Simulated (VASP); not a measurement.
Set up this calculation in VASP 6.6.1, as the native input.

```
Task                   : single point
Functional             : PBE
Potentials or basis    : VASP PAW PBE potentials, release 64 (Ga_d, P)
Cutoff                 : 520 eV
k mesh                 : 8 × 8 × 4
Occupations            : gaussian, width 0.015 eV
Spin                   : no spin polarisation
Further INCAR settings : ALGO = Fast; EDIFF = 1e-06
```

The structure of GaP lies in POSCAR:

```
GaP
1.0
    3.8417188846      0.0000000000      0.0000000000
   -1.9208594423      3.3270261483      0.0000000000
    0.0000000000      0.0000000000      6.3329327300
Ga P
2 2
Direct
    0.3333333333      0.6666666667      0.0000544900
    0.6666666667      0.3333333333      0.5000544900
    0.3333333333      0.6666666667      0.3739455100
    0.6666666667      0.3333333333      0.8739455100
```

Measurements of this composition are mostly on another form, of space group No. 216.

One way to write it, as run:

INCAR

```
SYSTEM = GaP
  PREC = Accurate
  ENCUT = 520
  EDIFF = 1E-6
  ISMEAR = 0
  SIGMA = 0.015
  LREAL = .False.
  LASPH = .True.
  NELM = 100
  ALGO = Fast
  ISIF = 2
  LWAVE = .False.
  LCHARG = .True.
  GGA = PE
  LELF = .True.
  LVHAR = .True.
```

KPOINTS

```
Automatic mesh
0
Gamma
  8 8 4
  0 0 0
```

Potentials or basis: VASP PAW PBE potentials, release 64 (Ga_d, P).

The run is started by

```console
$ cat potpaw_PBE.64/Ga_d/POTCAR potpaw_PBE.64/P/POTCAR > POTCAR
$ mpirun -np 1 vasp_std > vasp.out
```

It gave:

```
Pressure               : 2.6 GPa
Band gap on the k mesh : 1.37 eV, direct
```

Wall time 37 s on 1 thread of Intel(R) Xeon(R) 6975P-C (Granite Rapids), on a shared host, peak memory 0.21 GiB.
